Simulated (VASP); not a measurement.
# SnP (Fm-3m) in VASP: further runs

Runs on SnP. Level: PBE. Tasks: single point, relaxation of cell and atoms.

All numbers are computed with VASP 6.6.1; they aren't measurements. Logs are shortened: lines on timing, memory, paths and dates and some standing lists are left out, and cuts for length are marked.

## 1. The structure

It takes space group Fm-3m (No. 225, cubic). The conventional cell has a = 5.477 Å, b = 5.477 Å, c = 5.477 Å, α = 90.00°, β = 90.00°, γ = 90.00°. Around Sn (site symmetry m-3m) lie 6 P at 2.74 Å. P (site symmetry m-3m) is surrounded by 6 Sn at 2.74 Å.

The cell comes from a database or a generator and needn't be the stable form of this composition.

## 2. Single point, PBE

INCAR reads:

```
SYSTEM = SnP
ALGO = Fast
EDIFF = 1E-6
ENCUT = 520
GGA = PE
ISIF = 2
ISMEAR = 0
LASPH = .TRUE.
LCHARG = .TRUE.
LELF = .TRUE.
LREAL = .FALSE.
LVHAR = .TRUE.
LWAVE = .FALSE.
NBANDS = 16
NELM = 100
PREC = Accurate
SIGMA = 0.1
```

KPOINTS reads:

```
k-points
0
G
  14 14 14
  0 0 0
```

POSCAR reads:

```
SnP
1.0
    0.0000000000      2.7385761631      2.7385761631
    2.7385761631      0.0000000000      2.7385761631
    2.7385761631      2.7385761631      0.0000000000
Sn P
1 1
Direct
    0.5000000000      0.5000000000      0.5000000000
    0.0000000000      0.0000000000      0.0000000000
```

Potentials or basis: VASP PAW PBE potentials, release 64 (Sn_d, P).

Command:

```bash
cat potpaw_PBE.64/Sn_d/POTCAR potpaw_PBE.64/P/POTCAR > POTCAR
mpirun -np 1 vasp_std > vasp.out
```

OUTCAR:

```text
SYSTEM = SnP
   EDIFF = 1E-6
   ENCUT = 520
   GGA = PE
   ISIF = 2
   ISMEAR = 0
   LASPH = .TRUE.
   LREAL = .FALSE.
   NELM = 100
   PREC = Accurate

 ion  position               nearest neighbor table
   1  0.500  0.500  0.500-   2 2.74   2 2.74   2 2.74   2 2.74   2 2.74   2 2.74
   2  0.000  0.000  0.000-   1 2.74   1 2.74   1 2.74   1 2.74   1 2.74   1 2.74

  LATTYP: Found a face centered cubic cell.
 ALAT       =     5.4771523262

  Lattice vectors:

 A1 = (   0.0000000000,   2.7385761631,   2.7385761631)
 A2 = (   2.7385761631,   0.0000000000,   2.7385761631)
 A3 = (   2.7385761631,   2.7385761631,   0.0000000000)

Analysis of symmetry for initial positions (statically):
=====================================================================
 Subroutine PRICEL returns:
 Original cell was already a primitive cell.

 Routine SETGRP: Setting up the symmetry group for a
 face centered cubic supercell.

 Subroutine GETGRP returns: Found 48 space group operations
 (whereof 48 operations were pure point group operations)
 out of a pool of 48 trial point group operations.

The static configuration has the point symmetry O_h .

Analysis of symmetry for dynamics (positions and initial velocities):
=====================================================================
 Subroutine PRICEL returns:
 Original cell was already a primitive cell.

 Routine SETGRP: Setting up the symmetry group for a
 face centered cubic supercell.

 Subroutine GETGRP returns: Found 48 space group operations
 (whereof 48 operations were pure point group operations)
 out of a pool of 48 trial point group operations.

The dynamic configuration has the point symmetry O_h .

 Subroutine INISYM returns: Found 48 space group operations
 (whereof 48 operations are pure point group operations),
 and found     1 'primitive' translations

----------------------------------------------------------------------------------------

                                     Primitive cell

  volume of cell :      41.0775

  direct lattice vectors                    reciprocal lattice vectors
     0.000000000  2.738576163  2.738576163    -0.182576627  0.182576627  0.182576627
     2.738576163  0.000000000  2.738576163     0.182576627 -0.182576627  0.182576627
     2.738576163  2.738576163  0.000000000     0.182576627  0.182576627 -0.182576627

  length of vectors
     3.872931551  3.872931551  3.872931551     0.316231995  0.316231995  0.316231995
[... 81 lines left out ...]
   EDIFF  = 0.1E-05   stopping-criterion for ELM
   LREAL  =      F    real-space projection
   EDIFFG = 0.1E-04   stopping-criterion for IOM
   NSW    =      0    number of steps for IOM
   IBRION =     -1    ionic relax: 0-MD 1-quasi-New 2-CG
   NFREE  =      0    steps in history (QN), initial steepest desc. (CG)
   ISIF   =      2    stress and relaxation
   ISYM   =      2    0-nonsym 1-usesym 2-fastsym
   POTIM  = 0.5000    time-step for ionic-motion
   TEBEG  =    0.0;   TEEND  =   0.0 temperature during run
   PSTRESS=    0.0 pullay stress
   NELECT =      19.0000    total number of electrons
   NUPDOWN=      -1.0000    fix difference up-down
   EMIN   =  10.00;   EMAX   =-10.00  energy-range for DOS
   EFERMI =   0.00;   METHOD = LEGACY
   ISMEAR =     0;   SIGMA  =   0.10  broadening in eV -4-tet -1-fermi 0-gaus
   EFERMI_NEDOS =   21; number of points for ismear=-14 and -15
   IALGO  =     68    algorithm
   IMIX   =      4    mixing-type and parameters
     AMIX     =   0.40;   BMIX     =  1.00
     AMIX_MAG =   1.60;   BMIX_MAG =  1.00
  volume/ion in A,a.u.               =      20.54       138.60
  Fermi-wavevector in a.u.,A,eV,Ry     =   1.266070  2.392526 21.809247  1.602934
  Thomas-Fermi vector in A             =   2.399290
   LORBIT       =      0    0 simple, 1 ext, 2 COOP (PROOUT), +10 PAW based schemes
   GGA     = PE    functional components
   LHFCALC =     F    Hartree Fock is set to
   AEXX    =    0.0000 exact exchange contribution
   IVDW    =     0    specifies the selected vdW correction
   LEPSILON=     F    determine dielectric tensor
   LRPA    =     F    only Hartree local field effects (RPA)
 non-spin polarized calculation
 RMM-DIIS sequential band-by-band and
 Gauss-broadening in eV      SIGMA  =   0.10
  energy-cutoff  :      520.00
  volume of cell :       41.08
 maximum number of plane-waves:      1123
 NGX is ok and might be reduce to    30
   NGX = 15   NGY = 15   NGZ = 15

 number of electron      18.9999992 magnetization

 Free energy of the ion-electron system (eV)
  ---------------------------------------------------
  ext. energy  EPLUGINS =         0.00000000
  ---------------------------------------------------
  free energy    TOTEN  =        -9.21293734 eV

  energy without entropy =       -9.21098481  energy(sigma->0) =       -9.21196107

 E-fermi :   8.7155     XC(G=0): -10.7052

 val. band max:        8.6580684718   @ k =   0.0714   0.0714   0.0000
 cond. band min:       8.7647092302   @ k =   0.5000   0.2857   0.1429
 fundamental gap:      0.1066407584
 Fermi energy:         8.7154773136

 k-point     1 :       0.0000    0.0000    0.0000
  band No.  band energies     occupation
      1     -12.9342      2.00000
      2     -12.9342      2.00000
      3     -12.9246      2.00000
      4     -12.9246      2.00000
      5     -12.9246      2.00000
      6      -4.8885      2.00000
[... 433 lines left out ...]
      3     -12.9282      2.00000
      4     -12.9047      2.00000
      5     -12.8998      2.00000
      6      -3.8787      2.00000
[... 8 lines left out ...]
     15      17.4160      0.00000
     16      17.4582      0.00000

 [... further k-points ...]

------------------------ aborting loop because EDIFF is reached ----------------------------------------

  FORCE on cell =-STRESS in cart. coord.  units (eV):
  Direction    XX          YY          ZZ          XY          YZ          ZX
  --------------------------------------------------------------------------------------
  -------------------------------------------------------------------------------------
  Total        1.3277024      1.3277024      1.3277024      0.0000000     -0.0000000     -0.0000000
  in kB       51.7853415     51.7853415     51.7853415      0.0000000     -0.0000000     -0.0000000
  external PRESSURE =      51.7853415 kB  Pullay stress =       0.0000000 kB

 VOLUME and BASIS-vectors are now :
 -----------------------------------------------------------------------------
  energy-cutoff  :      520.00
  volume of cell :       41.08
      direct lattice vectors                 reciprocal lattice vectors
     0.000000000  2.738576163  2.738576163    -0.182576627  0.182576627  0.182576627
     2.738576163  0.000000000  2.738576163     0.182576627 -0.182576627  0.182576627
     2.738576163  2.738576163  0.000000000     0.182576627  0.182576627 -0.182576627

 POSITION                                       TOTAL-FORCE (eV/Angst)
 -----------------------------------------------------------------------------------
      2.73858      2.73858      2.73858        -0.000000      0.000000     -0.000000
      0.00000      0.00000      0.00000         0.000000     -0.000000      0.000000
 -----------------------------------------------------------------------------------
    total drift:                                0.000000      0.000000      0.000000

  FREE ENERGIE OF THE ION-ELECTRON SYSTEM (eV)
  ---------------------------------------------------
  free  energy   TOTEN  =        -9.2129373389 eV

  energy  without entropy=       -9.2109848080  energy(sigma->0) =       -9.21196107
```

Run time: 1.9 min. Hardware: 1 thread of Intel Xeon Platinum 8375C at 2.90GHz (Ice Lake), shared host; peak memory 0.2 GiB.

Results:

| Quantity | Value |
| --- | --- |
| Free energy | -9.2129 eV |
| Pressure | 5.2 GPa |
| Band gap on the k mesh | none (metal or under the smearing width) |

Levels at points of the mesh, in eV from the Fermi level:
```tsv
k point	band 5	band 6	band 7	band 8	band 9	band 10	band 11	band 12	band 13	band 14
(0.00, 0.00, 0.00)	-21.64	-13.60	-1.47	-1.43	-1.43	-1.43	5.66	5.66	5.66	6.19
(0.50, 0.00, 0.00)	-21.60	-11.02	-8.93	-0.98	-0.98	1.08	1.29	1.29	2.97	10.11
(0.50, 0.50, 0.00)	-21.59	-10.30	-6.47	-5.24	-3.73	-3.73	2.33	8.09	8.09	9.15
```

## 3. Single point, PBE

This run uses another cell than the first one, of 21.19 Å³/atom, 1.032 times its volume.

INCAR reads:

```
SYSTEM = SnP
PREC = Accurate
ENCUT = 520
EDIFF = 1E-7
ISMEAR = 0
SIGMA = 0.1
LREAL = .False.
LASPH = .True.
NELM = 60
ALGO = Fast
ISIF = 2
LWAVE = .False.
LCHARG = .False.
GGA = PE
NBANDS = 16
```

KPOINTS reads:

```
Automatic mesh
0
Gamma
  14 14 14
  0 0 0
```

POSCAR reads:

```
SnP
1.0
    0.0000000000      2.7674053992      2.7674053992
    2.7674053992      0.0000000000      2.7674053992
    2.7674053992      2.7674053992      0.0000000000
Sn P
1 1
Direct
    0.5000000000      0.5000000000      0.5000000000
    0.0000000000      0.0000000000      0.0000000000
```

Potentials or basis: VASP PAW PBE potentials, release 64 (Sn_d, P).

Command:

```bash
cat potpaw_PBE.64/Sn_d/POTCAR potpaw_PBE.64/P/POTCAR > POTCAR
mpirun -np 1 vasp_std > vasp.out
```

OUTCAR:

```text
SYSTEM = SnP
   PREC = Accurate
   ENCUT = 520
   EDIFF = 1E-7
   ISMEAR = 0
   LREAL = .False.
   LASPH = .True.
   NELM = 60
   ISIF = 2
   GGA = PE

 ion  position               nearest neighbor table
   1  0.500  0.500  0.500-   2 2.77   2 2.77   2 2.77   2 2.77   2 2.77   2 2.77
   2  0.000  0.000  0.000-   1 2.77   1 2.77   1 2.77   1 2.77   1 2.77   1 2.77

  LATTYP: Found a face centered cubic cell.
 ALAT       =     5.5348107984

  Lattice vectors:

 A1 = (   0.0000000000,   2.7674053992,   2.7674053992)
 A2 = (   2.7674053992,   0.0000000000,   2.7674053992)
[... 645 lines left out ...]

  FORCE on cell =-STRESS in cart. coord.  units (eV):
  Direction    XX          YY          ZZ          XY          YZ          ZX
  --------------------------------------------------------------------------------------
  -------------------------------------------------------------------------------------
  Total        0.6162590      0.6162590      0.6162590     -0.0000000      0.0000000      0.0000000
  in kB       23.2930026     23.2930026     23.2930026     -0.0000000      0.0000000      0.0000000
  external PRESSURE =      23.2930026 kB  Pullay stress =       0.0000000 kB

 VOLUME and BASIS-vectors are now :
 -----------------------------------------------------------------------------
  energy-cutoff  :      520.00
  volume of cell :       42.39
      direct lattice vectors                 reciprocal lattice vectors
     0.000000000  2.767405399  2.767405399    -0.180674649  0.180674649  0.180674649
     2.767405399  0.000000000  2.767405399     0.180674649 -0.180674649  0.180674649
     2.767405399  2.767405399  0.000000000     0.180674649  0.180674649 -0.180674649

 POSITION                                       TOTAL-FORCE (eV/Angst)
 -----------------------------------------------------------------------------------
      2.76741      2.76741      2.76741        -0.000000      0.000000     -0.000000
      0.00000      0.00000      0.00000         0.000000     -0.000000      0.000000
 -----------------------------------------------------------------------------------
    total drift:                                0.000000      0.000000      0.000000

  FREE ENERGIE OF THE ION-ELECTRON SYSTEM (eV)
  ---------------------------------------------------
  free  energy   TOTEN  =        -9.2437774143 eV

  energy  without entropy=       -9.2419386862  energy(sigma->0) =       -9.24285805
```

OSZICAR:

```text
N       E                     dE             d eps       ncg     rms          rms(c)
DAV:   1     0.110231126425E+03    0.11023E+03   -0.94745E+03  3432   0.153E+03
DAV:   2    -0.904342288147E+00   -0.11114E+03   -0.10789E+03  3664   0.365E+02
DAV:   3    -0.925024409780E+01   -0.83459E+01   -0.83003E+01  4280   0.806E+01
DAV:   4    -0.942639328450E+01   -0.17615E+00   -0.17610E+00  4040   0.126E+01
DAV:   5    -0.943144064997E+01   -0.50474E-02   -0.50473E-02  4544   0.211E+00    0.393E+00
RMM:   6    -0.925054023050E+01    0.18090E+00   -0.20013E-01  4239   0.344E+00    0.240E+00
RMM:   7    -0.924399980921E+01    0.65404E-02   -0.79641E-02  3994   0.141E+00    0.106E+00
RMM:   8    -0.924405123319E+01   -0.51424E-04   -0.99733E-03  4202   0.116E+00    0.144E-01
RMM:   9    -0.924367230230E+01    0.37893E-03   -0.29192E-03  4654   0.528E-01    0.540E-02
RMM:  10    -0.924374945300E+01   -0.77151E-04   -0.87551E-04  4958   0.291E-01    0.383E-02
RMM:  11    -0.924377334267E+01   -0.23890E-04   -0.19582E-04  5058   0.123E-01    0.183E-02
RMM:  12    -0.924377650456E+01   -0.31619E-05   -0.44731E-05  4994   0.675E-02    0.669E-03
RMM:  13    -0.924377724764E+01   -0.74308E-06   -0.10646E-05  5282   0.232E-02    0.465E-03
RMM:  14    -0.924377740338E+01   -0.15574E-06   -0.15852E-06  4135   0.921E-03    0.768E-04
RMM:  15    -0.924377741434E+01   -0.10958E-07   -0.42521E-07  2945   0.420E-03
   1 F= -.92437774E+01 E0= -.92428581E+01  d E =-.183873E-02
```

Run time: 2.1 min. Hardware: 1 thread of Intel Xeon Platinum 8375C at 2.90GHz (Ice Lake), shared host; peak memory 0.21 GiB.

Results:

```
Free energy            : -9.2438 eV
Pressure               : 2.3 GPa
Band gap on the k mesh : none (metal or under the smearing width)
```

Levels at points of the mesh, in eV from the Fermi level:
| k point | band 6 | band 7 | band 8 | band 9 | band 10 | band 11 | band 12 | band 13 |
| --- | --- | --- | --- | --- | --- | --- | --- | --- |
| (0.00, 0.00, 0.00) | -13.31 | -1.70 | -1.35 | -1.35 | -1.35 | 5.72 | 5.72 | 5.72 |
| (0.50, 0.00, 0.00) | -10.83 | -8.72 | -0.92 | -0.92 | 1.09 | 1.34 | 1.34 | 2.81 |
| (0.50, 0.50, 0.00) | -10.17 | -6.22 | -5.25 | -3.57 | -3.57 | 2.47 | 7.86 | 7.86 |

## 4. Single point, PBE

This run uses another cell than the first one, of 21.85 Å³/atom, 1.064 times its volume.

INCAR reads:

```
PREC = Accurate
ENCUT = 520
EDIFF = 1E-7
ISMEAR = 0
SIGMA = 0.1
LREAL = F
LASPH = T
NELM = 60
ALGO = Fast
ISIF = 2
LWAVE = F
LCHARG = F
GGA = PE
NBANDS = 16
```

KPOINTS reads:

```
regular mesh
0
Gamma
  14 14 14
```

POSCAR reads:

```
SnP
1.0
    0.0000000000      2.7956461777      2.7956461777
    2.7956461777      0.0000000000      2.7956461777
    2.7956461777      2.7956461777      0.0000000000
Sn P
1 1
Direct
    0.5000000000      0.5000000000      0.5000000000
    0.0000000000      0.0000000000      0.0000000000
```

Command:

```bash
cat potpaw_PBE.64/Sn_d/POTCAR potpaw_PBE.64/P/POTCAR > POTCAR
mpirun -np 1 vasp_std > vasp.out
```

Wall time 54 s (1 thread of Intel Xeon Platinum 8488C (Sapphire Rapids), shared host); peak memory 0.2 GiB.

It converged, with:

```yaml
Free_energy: -9.2531 eV
Pressure: -0.1 GPa
Band_gap_on_the_k_mesh: none (metal or under the smearing width)
```

Levels at points of the mesh, in eV from the Fermi level:
```tsv
k point	band 6	band 7	band 8	band 9	band 10	band 11	band 12	band 13
(0.00, 0.00, 0.00)	-13.03	-1.91	-1.27	-1.27	-1.27	5.78	5.78	5.78
(0.50, 0.00, 0.00)	-10.65	-8.53	-0.86	-0.86	1.10	1.39	1.39	2.66
(0.50, 0.50, 0.00)	-10.04	-5.97	-5.25	-3.42	-3.42	2.60	7.65	7.65
```

## 5. Relaxation of cell and atoms, PBE

This run uses another cell than the first one, of 21.47 Å³/atom, 1.045 times its volume.

INCAR reads:

```
SYSTEM = SnP
PREC = Accurate ; ENCUT = 600
EDIFF = 1E-6 ; ISMEAR = 0
SIGMA = 0.1 ; LREAL = .False.
LASPH = .True. ; NELM = 80
ALGO = Normal ; ISIF = 3
LWAVE = .False. ; LCHARG = .False.
GGA = PE ; IBRION = 2
NSW = 100 ; EDIFFG = -0.005
```

KPOINTS reads:

```
Automatic mesh
0
Gamma
  14 14 14
  0 0 0
```

POSCAR reads:

```
SnP
1.0
    0.0000000000      2.7793363473      2.7793363473
    2.7793363473      0.0000000000      2.7793363473
    2.7793363473      2.7793363473      0.0000000000
Sn P
1 1
Direct
    0.5000000000      0.5000000000      0.5000000000
    0.0000000000      0.0000000000      0.0000000000
```

Command:

```bash
cat potpaw_PBE.64/Sn_d/POTCAR potpaw_PBE.64/P/POTCAR > POTCAR
mpirun -np 1 vasp_std > vasp.out
```

It took 55 s on 1 thread of Intel Xeon Platinum 8488C (Sapphire Rapids), shared host; peak memory 0.23 GiB.

Results (log left out):

| Quantity | Value |
| --- | --- |
| Free energy | -9.2531 eV |
| Relaxed volume | 21.84 Å³/atom |
| Relaxed cell | a = 3.953 Å, b = 3.953 Å, c = 3.953 Å, α = 60.00°, β = 60.00°, γ = 60.00° |
| Space group after relaxing (to 0.05 Å) | Fm-3m (No. 225) |
| Energy gained by relaxing | 1.4 meV/atom |
| Ionic steps | 3 |
| Pressure after relaxing | 0.0 GPa |
| Band gap on the k mesh | none (metal or under the smearing width) |

Step by step:
```csv
step,energy change (eV),largest force (eV/Å),pressure (GPa),volume (Å³)
1,0.0000,0.0000,1.26,42.94
2,-0.0023,0.0000,-0.52,43.99
3,-0.0029,0.0000,-0.03,43.67
```

Final structure:
```cif
data_structure
_symmetry_space_group_name_H-M 'P 1'
_symmetry_Int_Tables_number 1
_cell_length_a 3.9529
_cell_length_b 3.9529
_cell_length_c 3.9529
_cell_angle_alpha 60.000
_cell_angle_beta 60.000
_cell_angle_gamma 60.000
_cell_volume 43.67
loop_
_atom_site_label
_atom_site_type_symbol
_atom_site_fract_x
_atom_site_fract_y
_atom_site_fract_z
_atom_site_occupancy
Sn1 Sn 0.50000 0.50000 0.50000 1
P1 P 0.00000 0.00000 0.00000 1
```

Levels at points of the mesh, in eV from the Fermi level:
| k point | band 7 | band 8 | band 9 | band 10 | band 11 | band 12 |
| --- | --- | --- | --- | --- | --- | --- |
| (0.00, 0.00, 0.00) | -1.91 | -1.27 | -1.27 | -1.27 | 5.78 | 5.78 |
| (0.50, 0.00, 0.00) | -8.53 | -0.86 | -0.86 | 1.09 | 1.39 | 1.39 |
| (0.50, 0.50, 0.00) | -5.98 | -5.25 | -3.42 | -3.42 | 2.59 | 7.65 |

## 6. Summary

| task | cell | cutoff (eV) | gap on the mesh (eV) | pressure (GPa) |
| --- | --- | --- | --- | --- |
| single point | Fm-3m, 20.54 Å³/atom | 520 | none | 5.2 |
| single point | Fm-3m, 21.19 Å³/atom | 520 | none | 2.3 |
| single point | Fm-3m, 21.85 Å³/atom | 520 | none | -0.1 |
| relaxation of cell and atoms | relaxed | 600 | none | 0.0 |

Alike in all rows: level PBE; potentials or basis VASP PAW PBE potentials, release 64 (Sn_d, P); no spin polarisation; k mesh 14 × 14 × 14; smearing gaussian 0.1 eV.

Every run on the cell as given and a fine mesh finds a metal.

Total energies depend on the potentials used, so only differences within one code and one set of settings carry meaning.
